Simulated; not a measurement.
## EuTe: a sweep of one setting

```yaml
crystal:
  lattice:
    - [0.00000, 3.29200, 3.29200]
    - [3.29200, 0.00000, 3.29200]
    - [3.29200, 3.29200, 0.00000]
  atoms:
    - { symbol: Eu, position: [0.00000, 0.00000, 0.00000] }
    - { symbol: Te, position: [0.50000, 0.50000, 0.50000] }
```

Atom numbers follow the list: Eu1, Te2.

The cell is COD entry 9008635, as deposited and not checked against the literature; nothing was relaxed.

Where the f shell is localised, expect the real compound to differ from this run without U.

Other magnetic orders may lie lower; this is the state that the run reached.

No spin–orbit coupling, which matters for the heavy atoms here.

These are results of an electronic-structure code, DFT, PBE, all-electron LAPW, scalar-relativistic, not measurements.

The runs use a Γ-centred 10×10×10 k mesh, Fermi–Dirac smearing of 0.05 eV, basis error target 1 meV/atom, spin-polarised from start moments Eu1 7 μB. One setting is then changed at a time.

| filling | energy at zero smearing less the base's (meV/atom) | P (GPa) | moment (μB) | cutoff chosen (eV) |
| --- | --- | --- | --- | --- |
| Fermi–Dirac 0.05 eV (base) | 0.0 | -0.62 | 6.996 | 201 |
| tetrahedron | -0.5 | – | 7.000 | 201 |
| Gaussian 0.05 eV | -0.6 | -0.60 | 7.000 | 201 |
| Fermi–Dirac 0.01 eV | -0.5 | -0.59 | 7.000 | 201 |
| Fermi–Dirac 0.15 eV | 1.8 | -0.81 | 6.958 | 201 |
| Fermi–Dirac 0.28 eV | 3.1 | -1.14 | 6.890 | 201 |

Timing: 6 timed runs behind this (inputs of 2 atoms) took 51 to 66 s of wall time each (median 64 s), on one thread (processor not recorded). The program was a development build.
